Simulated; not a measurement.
TaF3:

```xyz
4
Lattice="3.9012 0.0000 0.0000 0.0000 3.9012 0.0000 0.0000 0.0000 3.9012" Properties=species:S:1:pos:R:3 pbc="T T T"
Ta    0.0000    0.0000    0.0000
F     0.0000    0.0000    1.9506
F     0.0000    1.9506    0.0000
F     1.9506    0.0000    0.0000
```

Base run:

| Quantity | Value |
| --- | --- |
| Program | unnamed code |
| Functional | PBEsol |
| Potentials or basis | all-electron LAPW, scalar-relativistic |
| Cutoff | 467 eV (chosen from the basis error) |
| Basis error allowed | 0.002 eV/atom |
| k mesh | 7 × 7 × 7 |
| Occupations | fermi-dirac, width 0.05 eV |
| Spin | no spin polarisation |

Its results: pressure 20.5 GPa.

Q: After a change of settings the same cell gave: pressure 25.7 GPa. Which change was it?
A. functional from PBEsol to LDA
B. functional from PBEsol to r2SCAN
C. potentials or basis from all-electron LAPW, scalar-relativistic to all-electron PAW datasets made for the crystal
D. functional from PBEsol to PBE

A: D.

PBE binds less tightly than PBEsol, so the same cell stands under more pressure.

The runs don't all hold the same shells in valence.

Timing: 6 timed runs behind this (inputs of 4 atoms) needed 6.6 to 26 s of wall time each (median 22 s), on 2 threads of Arm Neoverse V2. Of these: PBEsol single point, 7.7 s; r2SCAN band structure, 26 s. The times give a sense of scale, and aren't a controlled comparison. The hosts were shared, so the times are rough. The program was a development build.
